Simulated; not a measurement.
## What moves the field gradients of K₂HS₂NO₆?

Cell of run 1: a Materials Project structure (computed, not necessarily an observed phase), atoms as given.

Space group C2/c (No. 15); a = 12.7431, b = 7.7323, c = 7.2782 Å, β = 90.03°.

```csv
site,Wyckoff,site symmetry,x,y,z
K,8f,1,0.1544,0.1366,0.8584
H,4e,2,0.5000,0.9528,0.7500
S,8f,1,0.5997,0.1779,0.8623
N,4e,2,0.5000,0.0844,0.7500
O13,8f,1,0.5572,0.2695,0.0231
O17,8f,1,0.6665,0.0303,0.9077
O21,8f,1,0.6477,0.3000,0.7321
```

One atom of each set is listed; the run and its k-mesh use a cell of 24 atoms with edges of 7.45, 7.45, 7.28 Å.

All runs are DFT with the program (plane waves and PAW, scalar-relativistic unless spin–orbit coupling is named, Γ-centred meshes, Fermi–Dirac smearing where given) in this cell.

Run 1: PBE, atoms as given; 420 eV, 3×3×3 k-points, smearing 0.02 eV.
Run 2: r2SCAN, atoms as given; 500 eV, 3×3×3 k-points, smearing 0.02 eV.
Run 3: PBE, gradients read without the response of the cores, atoms as given; 420 eV, 3×3×3 k-points, smearing 0.02 eV.

| run | O13 V_zz (η) | O17 V_zz (η) | O21 V_zz (η) |
| --- | --- | --- | --- |
| 1 | 12.99 (0.13) | 12.68 (0.23) | 12.74 (0.17) |
| 2 | 13.46 (0.13) | 13.14 (0.23) | 13.21 (0.18) |
| 3 | ? | ? | ? |

V_zz in 10²¹ V/m²; 3 of the 7 sets of like atoms are followed.

Question: Estimate the row of run 3.

Answer: O13: 13.39 (0.13); O17: 13.08 (0.23); O21: 13.14 (0.17). It lies nearest to run 2, from whose tensors on these sites it differs by 0.11 at most (largest principal value of the difference, on O21). Taken one at a time, the functional (r2SCAN with its higher cutoff) moves the tensors on these sites by up to 0.47 (largest principal value of the change, on O13), the response of the cores by 0.40 (O13).

In runs 1, 2, 3 the atoms aren't at the calculated equilibrium (largest force 0.35, 0.52, 0.35 eV/Å).

Run times: 3 timed runs behind this (inputs of 24 atoms) took 39 to 83 s of wall time each, on one thread of Arm Neoverse V1. Launch command: `dft run input.yaml --threads 1 --pin off --max-ram 2560MiB --backend cpu --events-out ev --progress --plain --runs-dir out`. The hosts were shared, so the times are rough. The program was a development build.
